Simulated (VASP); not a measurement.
Wanted: the native input for a VASP 6.6.1 run.

```yaml
Task: electrostatic potential
Functional: PBE
Dispersion: TS
Potentials_or_basis: VASP PAW PBE potentials, release 54 (Ta_pv, Se)
Cutoff: 520 eV
k_mesh: 9 × 9 × 4
Occupations: gaussian, width 0.05 eV
Spin: no spin polarisation
Hubbard_terms: Ta d U = 2 eV, J = 1.0 eV
LDAUTYPE: 2
Hund's_J: 1
Further_INCAR_settings: ALGO = Normal; EDIFF = 1e-07
```

The structure of TaSe2 lies in TaSe2.cif:

```cif
data_TaSe2
_cell_length_a 3.50984768
_cell_length_b 3.50984768
_cell_length_c 6.59959885
_cell_angle_alpha 90.00000000
_cell_angle_beta 90.00000000
_cell_angle_gamma 120.00000000
_space_group_name_H-M_alt 'P-3m1'
_space_group_name_Hall '-P 3 2"'
_space_group_IT_number 164
loop_
_space_group_symop_operation_xyz
'x,y,z'
'-x,-y,-z'
'-y,x-y,z'
'y,-x+y,-z'
'-x+y,-x,z'
'x-y,x,-z'
'y,x,-z'
'-y,-x,z'
'x-y,-y,-z'
'-x+y,y,z'
'-x,-x+y,-z'
'x,x-y,z'
loop_
_atom_site_label
_atom_site_type_symbol
_atom_site_symmetry_multiplicity
_atom_site_Wyckoff_symbol
_atom_site_fract_x
_atom_site_fract_y
_atom_site_fract_z
_atom_site_occupancy
Ta1 Ta 1 a 0.0000000000 0.0000000000 0.0000000000 1
Se1 Se 2 d 0.3333333333 0.6666666667 0.2466072700 1
```

The structure of TaSe2 lies in POSCAR:

```
Ta Se
 1.0000000000000000
     3.5098476800000000    0.0000000000000000    0.0000000000000000
    -1.7549238399999991    3.0396172542938755    0.0000000000000000
     0.0000000000000000    0.0000000000000000    6.5995988499999996
 Ta  Se 
   1   2
Cartesian
  0.0000000000000000  0.0000000000000000  0.0000000000000000
 -0.0000000001754921  2.0264115029639043  1.6275090554936393
  1.7549238401754930  1.0132057513299713  4.9720897945063607
```

The cell is a database's computed one.

The input as run:

INCAR

```
PREC = Accurate
ENCUT = 520
EDIFF = 1E-7
ISMEAR = 0
SIGMA = 0.05
LREAL = F
LASPH = T
NELM = 80
ALGO = Normal
ISIF = 2
LWAVE = F
LCHARG = T
LMAXMIX = 4
LDAU = T
LDAUTYPE = 2
LDAUL = 2 -1
LDAUU = 2 0
LDAUJ = 1 0
LDAUPRINT = 1
GGA = PE
IVDW = 2
LVHAR = T
```

KPOINTS

```
regular mesh
0
Gamma
  9 9 4
```

Potentials or basis: VASP PAW PBE potentials, release 54 (Ta_pv, Se).

Command:

```sh
$ ase convert -i cif -o vasp TaSe2.cif POSCAR
$ cat potpaw_PBE.54/Ta_pv/POTCAR potpaw_PBE.54/Se/POTCAR > POTCAR
$ mpirun -np 1 vasp_std > vasp.out
```

Results of the run:

```
Pressure                   : 0.6 GPa
Largest force              : 0.438 eV/Å
Band gap on the k mesh     : none (metal or under the smearing width)
Hirshfeld charges          : Ta +0.29; Se -0.15 e
Dispersion energy per atom : -0.283 eV
```

Caveat: atom-pairwise D2, TS and ULG terms overbind metals; U without spin polarisation on a metal has little footing.

Wall time 62 s on 1 thread of Intel(R) Xeon(R) Platinum 8375C CPU @ 2.90GHz (Ice Lake) (shared host), peak memory 0.22 GiB.
